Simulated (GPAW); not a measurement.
Here is a GPAW 26.7.0 calculation.

run.py

```python
from ase.dft.bandgap import bandgap
from ase.io import read, write
from ase.units import GPa
from gpaw import GPAW, PW

atoms = read('POSCAR')

calc = GPAW(mode=PW(450),
            xc='PBE',
            kpts={'size': (6, 6, 4), 'gamma': True},
            occupations={'name': 'fermi-dirac', 'width': 0.05},
            nbands=26,
            maxiter=120,
            txt='gpaw.txt')
atoms.calc = calc
energy = atoms.get_potential_energy()
forces = atoms.get_forces()
stress = atoms.get_stress()
calc.write('gs.gpw')
write('result.traj', atoms)
print(f'Energy: {energy:.6f} eV')
print('Forces (eV/A):')
print(forces.round(4))
print('Stress (GPa):', (stress / GPa).round(3))
print('Fermi level:', round(calc.get_fermi_level(), 4), 'eV')
print(f'Gap: {bandgap(calc)[0]:.4f} eV, direct: {bandgap(calc, direct=True)[0]:.4f} eV')
```

POSCAR

```
Te2Pd
1.0
    4.0365000000      0.0000000000      0.0000000000
   -2.0182500000      3.4957115424      0.0000000000
    0.0000000000      0.0000000000      5.1262000000
Te Pd
2 1
Direct
    0.6666666667      0.3333333333      0.7500000000
    0.3333333333      0.6666666667      0.2500000000
    0.0000000000      0.0000000000      0.0000000000
```

Potentials or basis: GPAW PAW data sets (gpaw-data 1.2.1), pw.

Run with:

```bash
$ OMP_NUM_THREADS=1 python run.py
```

Problem. Predict the band gap on the k mesh.

Solution. None (metal or under the smearing width).

Problem. Estimate the largest force.

Solution. 0.916 eV/Å.

Problem. What does it give for the pressure?

Solution. 5.9 GPa.

Forces on the atoms (eV/Å):
```
Te   0.000  0.000 -0.916
Te   0.000  0.000  0.916
Pd   0.000  0.000  0.000
```

Caveat: the cutoff is short for stress and forces, so pressures can be off by a GPa or more; the cell's inner coordinates are idealised or old, which leaves forces on the atoms. Spin-orbit coupling is left out, which matters for the levels of Te.

A run of the PBE single point behind this (3 atoms in its input) took 31 s of wall time on one thread of Intel Xeon Platinum 8259CL (Skylake/Cascade Lake). The host was shared with other jobs.
